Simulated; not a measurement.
# InP (Fm-3m) in the unnamed code: further runs, part 3 of 3

unnamed code.

### Step 4. Single point, HSE06, spin-orbit coupling, no magnetisation

input reads:

```
crystal:
  lattice:
    - [0.0, 2.768834, 2.768834]
    - [2.768834, 0.0, 2.768834]
    - [2.768834, 2.768834, 0.0]
  atoms:
    - { symbol: In, position: [0.0, 0.0, 0.0] }
    - { symbol: P, position: [0.5, 0.5, 0.5] }
hamiltonian:
  xc: hse06
  pseudopotentials: { kind: paw_fr }
magnetization:
  noncollinear: true
  spin_orbit: true
kpoints:
  mp_grid: { grid: [4, 4, 4] }
scf:
  occupations: { method: fermi_dirac, width: 0.05 }
output:
  forces: true
  stress: true
  eigenvalues: true
  write_density: true
  write_potential: true
  elf: true
  volumetric_format: npy
```

Potentials or basis: unnamed-code PAW.

The program printed:

```text
Warning: output.stress: scf.convergence.dr2_threshold = 1e-7 eV (the SCF's general default) is looser than the 2e-10 eV advised for a printed stress (1e-10 eV for each atom of the cell: 2). What an SCF threshold leaves in a stress goes as its square root, and in the free energy as the threshold itself, and one threshold admits the most on a small cell: of the crystals measured, under no hybrid functional and no lock of the moments, on runs that ended without the residual-converged pass, on stresses that held no estimate of that error, the worst erred by over 100 MPa in a component at 1e-7 eV an atom and by under 5 at 1e-10. Set scf.convergence.dr2_threshold to 2e-10 eV or tighter. The threshold is an SCF's pass mark: one that does not reach it within its budget of iterations ends unconverged, or closes short of it on a stop that the run arms, and scf.convergence.dr2_threshold's page says what that costs each kind of run
Warning: output.stress: scf.exx.energy_threshold = 1e-6 eV is looser than the 2e-8 eV advised for a stress under a hybrid functional (1e-8 eV for each atom of the cell: 2). Every SCF of the exchange loop can meet its threshold on dr2 while the loop round them stops early: no threshold on dr2 bounds what that leaves in the stress. Set scf.exx.energy_threshold to 2e-8 eV or tighter. The threshold is the loop's pass mark: a loop that does not reach it within its budget of cycles ends unconverged, and scf.exx.energy_threshold's page has the law
GPUs: using 1 of 1 available (devices: 1).
Engine: dft, x86_64-unknown-linux-gnu
Pseudopotentials: kind: paw_fr
Pseudopotential: In, paw_fr, valence charge 13, recommended cutoff 420 eV (normal), In.paw#standard-fr
Pseudopotential: P, paw_fr, valence charge 5, recommended cutoff 420 eV (normal), P.paw#standard-fr
Functional definition: HSE06
  parameter a = 0.25
  parameter omega = 0.11/bohr
  exchange = pbe_x - a*pbe_x_sr(omega) + a*exact_x_sr(omega)
  correlation = pbe_c
non-collinear run that drives no moment, with spin-orbit: no starting moment large enough to seed its density (crystal.atoms[].spin), no starting occupations that ask for one, no magnetisation constraint and no magnetic field, so the semilocal B_xc is pinned to zero
device memory: the entry about to start is reckoned to put 0.9 GiB on a device that reports 76.5 GiB free (of which the cap on the GPU budget leaves the run 18.0 GiB)
GPU FFT provider: cuFFT
GPU libraries: cuBLAS 13.8.2, cuFFT 12.4.0, cuSOLVER 12.3.4
Crystal: 2 atoms, lattice volume = 42.454 Å³
Basis set: ecut = 420 eV, 869 PW (Γ), exchange–correlation on 54×54×54 points (8 copies of the dense FFT grid, shifted against one another)
Bands: 26, of which v1, the nominal top of the filled ones, is band 18 counted from 1 (17 counted from 0)
Symmetry: 48 space group operations + 48 with time reversal
Magnetic group: BNS 225.117 (UNI 1619), of the structure as read, at distance tolerance 3.5e-5 Å
k-points: 8 of 64
Projection manifold: j_resolved (fully-relativistic pseudo-atomic orbitals)
Non-local potential: In, projectors of the file, l = 0: 2, l = 1: 4, l = 2: 4, l = 3: 4
Non-local potential: P, projectors of the file, l = 0: 2, l = 1: 4, l = 2: 4
PAW form: soft (Blöchl's): semilocal exchange-correlation on the pseudo side does not see the compensation charge
PAW frozen core: In, regenerated for the run's functional, and the local potential with it (the file was generated under x = pbe(κ = 0.804, μ = 0.2195149727645171), c = pbe(β = 0.06672455060314922))
PAW frozen core: P, regenerated for the run's functional, and the local potential with it (the file was generated under x = pbe(κ = 0.804, μ = 0.2195149727645171), c = pbe(β = 0.06672455060314922))
PAW one-centre angular grid: In, 590 points (default); XC on 96 Gauss nodes
PAW one-centre angular grid: P, 110 points (default); XC on 64 Gauss nodes
Initial density: superposition of atomic densities (chi_scale 0.1, normalization cell, long waves kept (reshape's long-wave potential 0.00 eV rms))
Initial wavefunctions: pseudopotential atomic-orbital guess
GPU buffer pool allocated for 19683 grid points (all kernels)
GPU transforms: local potential and band sums: pruned to the plane-wave sphere, on 25×27×27
Functional: x = pbe(κ = 0.804, μ = 0.2195149727645171), c = pbe(β = 0.06672455060314922), warm-up for x = pbe(κ = 0.804, μ = 0.2195149727645171) + 0.25 (exact − pbe) at short range (hse, ω = 0.20786987370883472 Å⁻¹), c = pbe(β = 0.06672455060314922); HSE06 as pw.x's `hse` composes it (authors' and Libxc's form: `xc: wpbeh`)
[... 40 lines left out ...]
Exchange kernel: α = 0.2500, screened, ω = 0.2079 Å⁻¹, Wigner–Seitz truncation, v(0) = 1023.7108 eV·Å³, q-mesh 4×4×4, nearest image of the exchange supercell L = 15.66 Å, pair-density grid 15×15×15, without the augmentation charges, whose exchange is taken in its separable form by FFT convolution over the k-point mesh (sized by the pseudopotential files, 24×24×24 at the most), smooth part of the exact exchange by density-matrix convolution in up to 1.86 GiB of GPU memory as planned if the GPU has room (build and FFT work areas not counted)
Frozen-core exchange: fock
SCF iter   1: F=—  HF=-6355.684552 eV  |F-HF|=—  |Δ(HF+E_count)|=         —  Δρ=1.72e-5  dr2=1.53e-7  dr2_m=0.00e0 (ungated)  ethr=3.60e-7  |M|=0.00e0 ∫|m|=0.00e0 μB  |m|>n=0.0e0 m-floor=0.0e0 τ_xc=0.0e0  β_m=0.30  ⟨swp⟩=5.1  Hψ=548  notcnv=0
preconditioner: auto → none  [insulator: Δε(μ)=0.762 eV  Ē_g=16.808 eV  σ=0.050 eV  W_gap=0.53  n_scr=14 (ndim 8)  ℏωp=24.2 eV  f_vac=0.000  D(μ)=1.14/eV (n_scr^D=8)]
SCF iter   2: F=—  HF=-6355.684553 eV  |F-HF|=—  |Δ(HF+E_count)|=   4.83e-7  Δρ=2.06e-5  dr2=1.94e-7  dr2_m=0.00e0 (ungated)  ethr=4.68e-10  |M|=0.00e0 ∫|m|=0.00e0 μB  |m|>n=0.0e0 m-floor=0.0e0 τ_xc=0.0e0  β_m=0.30  ⟨swp⟩=5.1  Hψ=704  notcnv=0
SCF iter   3: F=—  HF=-6355.684553 eV  |F-HF|=—  |Δ(HF+E_count)|=   3.80e-8  Δρ=1.38e-5  dr2=7.96e-8  dr2_m=0.00e0 (ungated)  ethr=4.68e-10  |M|=0.00e0 ∫|m|=0.00e0 μB  |m|>n=0.0e0 m-floor=0.0e0 τ_xc=0.0e0  β_m=0.52  ⟨swp⟩=2.5  Hψ=366  notcnv=0  defer=4
SCF iter   4: F=-6355.684553 eV  HF=-6355.684553 eV  |F-HF|=6.48e-10  |Δ(HF+E_count)|=   2.33e-8  Δρ=2.58e-6  dr2=2.03e-9  dr2_m=0.00e0 (ungated)  ethr=4.42e-10  |M|=0.00e0 ∫|m|=0.00e0 μB  |m|>n=0.0e0 m-floor=0.0e0 τ_xc=0.0e0  ⟨swp⟩=3.8  Hψ=442  notcnv=0
SCF 3 converged in 4 iterations: F = -6355.684553 eV  dr2 = 2.03e-9
  Residual-converged pass: ⟨swp⟩=3.0  Hψ=436  notcnv=0  max |occ|·‖R‖ = 2.2e-6 eV (tolerance 2.4e-6 eV)  dr2=2.08e-9  dr2_m=0.00e0 (ungated)  dr2_onsite=1.80e-10  max |Δocc| = 1.6e-12
hybrid outer 2: dexx = +3.461e-7 eV, tail = 6.23e-9 eV, Δε = 3.81e-3 eV (about 1.10e-4 eV left of the loop's levels)
hybrid SCF converged: 2 outer / 9 inner (+10 warm-up), last move |dexx| = 3.46e-7 eV, tail = 6.23e-9 eV
Magnetization: |M| = 0.0000 μB,  M = (+0.0000, +0.0000, +0.0000) μB
Absolute magnetization: 0.0000 μB (∫|m|)
  site 0: m = (+0.0000, +0.0000, +0.0000) μB, |m| = 0.0000 μB  (R = 1.14 Å)
  site 1: m = (+0.0000, +0.0000, +0.0000) μB, |m| = 0.0000 μB  (R = 1.14 Å)
Free energy (F): -6355.684553 eV
Frozen-core exchange: fock
Harris-Foulkes:  -6355.684553 eV  (|F-HF|=6.48e-10)
Internal energy: -6355.676100 eV  (E = F + TS)
E sigma→0 (E₀):  -6355.680326 eV
Entropy (-TS):   -0.008453 eV (-4.226 meV/atom)
Fermi energy:    9.158086 eV
--- Per-component energies (eV) ---
  E_band       = -42.698157
  E_kinetic    = 312.495076
  E_local      = -1194.483217  (includes V_loc(G=0)·N_el)
  E_nonlocal   = 401.848031
  E_hartree    = 470.096555
  E_xc         = -220.284343
  E_vxc        = -127.746762  (∫ρ·V_xc dr)
  E_exx        = -40.193440  (= α·E_x^exact, valence–valence)
  E_paw        = -4744.967676  (= ΣΔE_a)
  E_vpaw       = -294.618101  (= ΣTr[D̂ρ^β])
  E_aug_tail   = 0.000030  (compensation charges beyond the density's cutoff)
  E_ewald      = -1340.626153
  E_core_change = 0.439037  (= ΣΔE_core)
  E_smearing   = -0.008453  (= −TS)
  E_closure    = -0.000000  (closes the sum)
  Σ components = -6355.684553   (vs F -6355.684553, Δ=0.00e0)
--- Forces (eV/Å), atoms counted from 1 ---
  atom   1  In     0.00000000    -0.00000000    -0.00000000
  atom   2  P     -0.00000000     0.00000000    -0.00000000
  max |Σ_I F_I| component: 5.44e-29 eV/Å
--- Stress (GPa, compression-positive) ---
       -2.494464      -0.000000      -0.000000
        0.000000      -2.494464       0.000000
        0.000000       0.000000      -2.494464
  P = ⅓ Tr σ = -2.4945 GPa (-24.945 kbar)
--- Band table (eV; the first three rows and the last of 8) ---
  k-point 0: bands = ["-7.8925", "-7.8925", "-7.8925", "-7.8925", "-7.0217", "-7.0217", "-7.0217", "-7.0217", "-7.0032", "-7.0032", "-4.4099", "-4.4099", "8.5051", "8.5051", "8.6988", "8.6988", "8.6988", "8.6988", "10.1628", "10.1628", "16.7585", "16.7585", "16.7585", "16.7585", "16.8149", "16.8149"]
  k-point 1: bands = ["-7.9014", "-7.9014", "-7.8823", "-7.8823", "-7.0499", "-7.0499", "-7.0044", "-7.0044", "-6.9830", "-6.9830", "-3.5681", "-3.5681", "4.5594", "4.5594", "8.7602", "8.7602", "8.8549", "8.8549", "12.3839", "12.3839", "14.5195", "14.5195", "14.8279", "14.8279", "15.3132", "15.3132"]
  k-point 2: bands = ["-7.9126", "-7.9126", "-7.8751", "-7.8751", "-7.0786", "-7.0786", "-6.9843", "-6.9843", "-6.9624", "-6.9624", "-2.0800", "-2.0800", "1.5727", "1.5727", "9.1090", "9.1090", "9.1515", "9.1515", "12.0053", "12.0053", "12.7785", "12.7785", "13.0865", "13.0865", "15.1581", "15.1581"]
  k-point 7: bands = ["-7.9510", "-7.9510", "-7.8821", "-7.8821", "-7.1075", "-7.1075", "-7.0165", "-7.0165", "-6.9416", "-6.9416", "-0.8391", "-0.8391", "3.8394", "3.8394", "4.5811", "4.5811", "4.6762", "4.6762", "11.9366", "11.9366", "14.2424", "14.2424", "16.4763", "16.4763", "16.5023", "16.5023"]
```

v_z.tsv:

```text
# z_ang	v_es[eV]	v_tot[eV]	b_x[eV]	b_y[eV]	b_z[eV]
# format = dft-planar-average/11
# xc	hse06
# density_cutoff_ev	1680
# datasets	In=:simpson_from_first_knot:soft:fock:shift=0	P=:simpson_from_first_knot:soft:fock:shift=0
# lattice	0.000000000	2.768834000	2.768834000
# lattice	2.768834000	0.000000000	2.768834000
# lattice	2.768834000	2.768834000	0.000000000
# sites	2
# site	49	0.000000000	0.000000000	0.000000000
# site	15	2.768834000	2.768834000	2.768834000
0.000000	1.835192e0	-7.501626e0	0.000000e0	0.000000e0	0.000000e0
0.145027	1.962459e0	-7.341434e0	0.000000e0	0.000000e0	0.000000e0
0.290054	2.349273e0	-6.856901e0	0.000000e0	0.000000e0	0.000000e0
0.435080	2.990761e0	-6.055353e0	0.000000e0	0.000000e0	0.000000e0
0.580107	3.843023e0	-4.995160e0	0.000000e0	0.000000e0	0.000000e0
0.725134	4.805412e0	-3.803912e0	0.000000e0	0.000000e0	0.000000e0
[... 19 lines left out ...]
3.625669	2.349273e0	-6.856901e0	0.000000e0	0.000000e0	0.000000e0
3.770696	1.962459e0	-7.341434e0	0.000000e0	0.000000e0	0.000000e0
```

It took 41 s on 1 × NVIDIA H100 80GB HBM3 with 2 threads of AMD EPYC 7R13 (Zen 3), shared host; peak memory 1.7 GiB.

What came out:

```
Free energy            : -6355.6846 eV
Pressure               : -2.5 GPa
Band gap on the k mesh : none (metal or under the smearing width)
```

Caveat: the k mesh is coarse (spacing up to 0.49 Å⁻¹), so the values aren't converged, least of all with exact exchange; the PAW data sets come from PBE, with cores solved anew for the run's functional, which leaves a small shift of forces and pressure; the thresholds are loose for stress.

### Step 5. Summary

| task | level | spin | cell | gap on the mesh (eV) | pressure (GPa) | relaxed volume (Å³/atom) |
| --- | --- | --- | --- | --- | --- | --- |
| relaxation of cell and atoms | B3LYP | off | relaxed | none | 0.0 | 21.80 |
| relaxation of cell and atoms | HSE06 | off | relaxed | none | 0.0 | 20.61 |
| single point | HSE06 | SOC, no magnetisation | as given | none | -2.5 | - |

Alike in all rows: potentials or basis unnamed-code PAW; k mesh 4 × 4 × 4; cutoff (eV) 420; smearing fermi-dirac 0.05 eV; the mesh is coarse, so values aren't converged.

Caveats: all runs use coarse meshes; the PAW data sets come from PBE, with cores solved anew for the run's functional, which leaves a small shift of forces and pressure; the plane-wave basis is chosen anew once the cell has moved, so the energies of steps on either side of that aren't comparable (some runs); the thresholds are loose for stress (some runs).

Total energies depend on the potentials used, so only differences within one code and one set of settings carry meaning.
